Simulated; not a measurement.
Input for the program (plane-wave DFT, PAW):

```yaml
crystal:
  lattice:
    - [4.130777114, 0.0, 0.0]
    - [0.0, 4.130777114, 0.0]
    - [0.0, 0.0, 5.841807431]
  atoms:
    - { symbol: Ag, position: [0.5, 0.5, 0.0] }
    - { symbol: Sb, position: [0.0, 0.0, 0.5] }
    - { symbol: Te, position: [0.0, 0.0, 0.0] }
    - { symbol: Te, position: [0.5, 0.5, 0.5] }
basis:
  ecutwfc: 420
kpoints:
  mp_grid: { grid: [10, 10, 8] }
hamiltonian:
  xc: pbe
scf:
  occupations: { method: gaussian, width: 0.1 }
output:
  forces: true
  stress: true
  eigenvalues: true
```

Launched with
```bash
dft run input.yaml --threads 1 --pin off --max-ram 1331MiB --backend cpu --events-out ev --progress --plain --runs-dir out
```

Computed with DFT PBE, scalar-relativistic, plane waves, PAW.

From the run's log, abridged (final results; tables in files aren't shown):

```
SCF 1 converged in 7 iterations: F = -28034.683269 eV  dr2 = 5.07e-8
SCF converged after 7 iterations
Free energy (F): -28034.683269 eV
Harris-Foulkes:  -28034.683269 eV  (|F-HF|=2.79e-8)
Internal energy: -28034.675926 eV  (E = F + TS)
E sigma→0 (E₀):  -28034.679597 eV
Entropy (-TS):   -0.007342 eV (-1.836 meV/atom)
Fermi energy:    12.677423 eV
--- Per-component energies (eV) ---
  E_band       = -864.590647
  E_kinetic    = 1101.759984
  E_local      = -6299.146272  (includes V_loc(G=0)·N_el)
  E_nonlocal   = -176.729863
  E_hartree    = 3359.739362
  E_xc         = -574.720093
  E_vxc        = -543.271469  (∫ρ·V_xc dr)
  E_paw        = -17802.852323  (= ΣΔE_a)
  E_vpaw       = -1666.673829  (= ΣTr[D̂ρ^β])
  E_aug_tail   = -0.000042  (compensation charges beyond the density's cutoff)
  E_ewald      = -7642.726680
  E_smearing   = -0.007342  (= −TS)
--- Forces (eV/Å), atoms counted from 1 ---
  atom   1  Ag     0.00000000     0.00000000     0.00000000
  atom   2  Sb     0.00000000     0.00000000     0.00000000
  atom   3  Te     0.00000000     0.00000000     0.00000000
  atom   4  Te     0.00000000     0.00000000     0.00000000
--- Stress (GPa, compression-positive) ---
       10.536665       0.000000       0.000000
        0.000000      10.536665       0.000000
        0.000000       0.000000       9.384550
  P = ⅓ Tr σ = 10.1526 GPa (101.526 kbar)
--- Band table (eV; the first three rows and the last of 105) ---
  k-point 0: bands = ["-79.2288", "-42.7305", "-42.7172", "-42.7172", "-24.7474", "-24.7403", "-24.6564", "-24.6564", "-24.6384", "-24.3176", "-24.2830", "-24.2830", "-24.2152", "-24.2118", "-16.7697", "-16.7660", "-16.7588", "-16.7418", "-16.7418", "-1.3333", "1.3326", "5.9247", "6.3966", "8.0800", "8.2450", "8.3707", "8.3707", "8.3858", "8.3858", "8.6385", "11.1779", "11.5437", "11.5437", "13.8483", "15.0491", "16.7279", "16.7279", "17.5344", "18.6110", "18.6110"]
  k-point 1: bands = ["-79.2288", "-42.7305", "-42.7172", "-42.7172", "-24.7474", "-24.7403", "-24.6564", "-24.6564", "-24.6383", "-24.3174", "-24.2830", "-24.2830", "-24.2152", "-24.2118", "-16.7697", "-16.7660", "-16.7591", "-16.7418", "-16.7418", "-1.2907", "1.2323", "5.6070", "6.9117", "8.0808", "8.1827", "8.1827", "8.2451", "8.5730", "8.6143", "8.6143", "11.1275", "11.4672", "11.4672", "14.2370", "15.0599", "16.6938", "16.6938", "16.7028", "18.8434", "18.8435"]
  k-point 2: bands = ["-79.2288", "-42.7305", "-42.7172", "-42.7172", "-24.7473", "-24.7403", "-24.6564", "-24.6564", "-24.6381", "-24.3170", "-24.2830", "-24.2830", "-24.2152", "-24.2118", "-16.7697", "-16.7660", "-16.7597", "-16.7419", "-16.7419", "-1.1750", "0.9810", "5.3845", "7.3315", "8.0382", "8.0382", "8.0828", "8.2452", "8.8300", "8.8683", "8.8683", "11.0561", "11.2727", "11.2727", "14.8426", "15.0873", "15.4961", "16.6547", "16.6547", "18.4997", "19.3952"]
  k-point 104: bands = ["-79.2288", "-42.7305", "-42.7178", "-42.7178", "-24.7483", "-24.7356", "-24.6570", "-24.6570", "-24.6362", "-24.3152", "-24.2835", "-24.2835", "-24.2162", "-24.2078", "-16.7828", "-16.7548", "-16.7535", "-16.7437", "-16.7437", "1.2847", "1.3365", "2.9218", "6.1634", "6.1634", "7.3900", "8.5512", "8.5512", "8.6119", "8.7820", "8.7820", "8.8431", "9.9108", "12.1516", "12.9172", "16.2744", "17.9622", "17.9622", "18.2250", "18.6193", "18.6193"]
```

The calculation finished and met its thresholds.

The PBE single point behind this (4 atoms in its input) needed 35 s of wall time on one thread (processor not recorded). The program was a development build.
